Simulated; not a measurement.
Structure: ZnCdS2 (P3m1) from a database structure, at its r2SCAN minimum. Space group P3m1 (No. 156), trigonal; a = 3.965 Å, c = 6.577 Å in the conventional setting, 22.38 Å³ an atom. Zn is surrounded by 4 S at 2.33–2.40 Å; Cd is surrounded by 4 S at 2.50–2.53 Å; S is surrounded by 3 Zn at 2.40 Å and 1 Cd at 2.53 Å; S is surrounded by 1 Zn at 2.33 Å and 3 Cd at 2.50 Å.

5 runs of the program on this cell differ in the functional (and in the settings that go with it). Levels are in eV from each run's valence top; v1 is the last filled band, c1 the first empty one.

Run A, mean stress +0.7 GPa (compression positive):

| point | v4 | v3 | v2 | v1 | c1 | c2 |
| --- | --- | --- | --- | --- | --- | --- |
| Γ | -1.05 | -0.26 | 0.00 | 0.00 | 2.49 | 4.12 |
| M | -3.21 | -2.28 | -1.71 | -0.82 | 4.63 | 5.13 |
| K | -3.74 | -2.35 | -2.27 | -1.95 | 5.19 | 6.54 |

Run B, mean stress -3.9 GPa (compression positive):

| point | v4 | v3 | v2 | v1 | c1 | c2 |
| --- | --- | --- | --- | --- | --- | --- |
| Γ | -0.99 | -0.26 | 0.00 | 0.00 | 1.13 | 2.75 |
| M | -3.08 | -2.17 | -1.65 | -0.77 | 3.31 | 3.76 |
| K | -3.58 | -2.25 | -2.17 | -1.84 | 4.02 | 5.03 |

Run C, mean stress 0.0 GPa (compression positive):

| point | v4 | v3 | v2 | v1 | c1 | c2 |
| --- | --- | --- | --- | --- | --- | --- |
| Γ | -1.00 | -0.25 | 0.00 | 0.00 | 1.88 | 3.45 |
| M | -3.07 | -2.19 | -1.63 | -0.78 | 3.93 | 4.42 |
| K | -3.59 | -2.24 | -2.16 | -1.84 | 4.52 | 5.72 |

Run D, mean stress +1.7 GPa (compression positive):

| point | v4 | v3 | v2 | v1 | c1 | c2 |
| --- | --- | --- | --- | --- | --- | --- |
| Γ | -0.97 | -0.25 | 0.00 | 0.00 | 1.39 | 2.98 |
| M | -3.01 | -2.13 | -1.60 | -0.76 | 3.52 | 3.97 |
| K | -3.50 | -2.20 | -2.11 | -1.80 | 4.24 | 5.20 |

Run E, mean stress +0.6 GPa (compression positive):

| point | v4 | v3 | v2 | v1 | c1 | c2 |
| --- | --- | --- | --- | --- | --- | --- |
| Γ | -1.07 | -0.26 | 0.00 | 0.00 | 3.14 | 4.82 |
| M | -3.25 | -2.31 | -1.74 | -0.83 | 5.33 | 5.85 |
| K | -3.80 | -2.39 | -2.30 | -1.98 | 5.88 | 7.29 |

Q: Match the runs to LDA, PBE, r2SCAN, HSE06, PBE0.

A: A is HSE06, B is LDA, C is r2SCAN, D is PBE, E is PBE0. In order of the gap: LDA 1.13, PBE 1.39, r2SCAN 1.88, HSE06 2.49, PBE0 3.14 eV. The stress vanishes for r2SCAN, which relaxed the cell.

(Simulation; spin polarisation is off.)

The runs are scalar-relativistic, without spin-orbit coupling.

The program warns that its thresholds are loose for a hybrid's stress.

The meshes of the hybrids are coarse, so their gaps aren't converged to the digits shown.

Wall-clock times with 4 atoms in the input: LDA single point, 7.9 s; PBE relaxation, 8.2 s; PBE band structure, 12 s; r2SCAN single point, 22 s; r2SCAN relaxation, 37 s; PBE0 single point, 2.7 min; HSE06 single point, 2.7 min. They ran on 2 threads of Arm Neoverse V2. Launch command: `dft run input.yaml --threads 2 --pin off --max-ram 2211MiB --backend cpu --events-out ev --progress --plain --runs-dir out`. The times give a sense of scale, and aren't a controlled comparison. The hosts were shared, so the times are rough. The program was a development build.
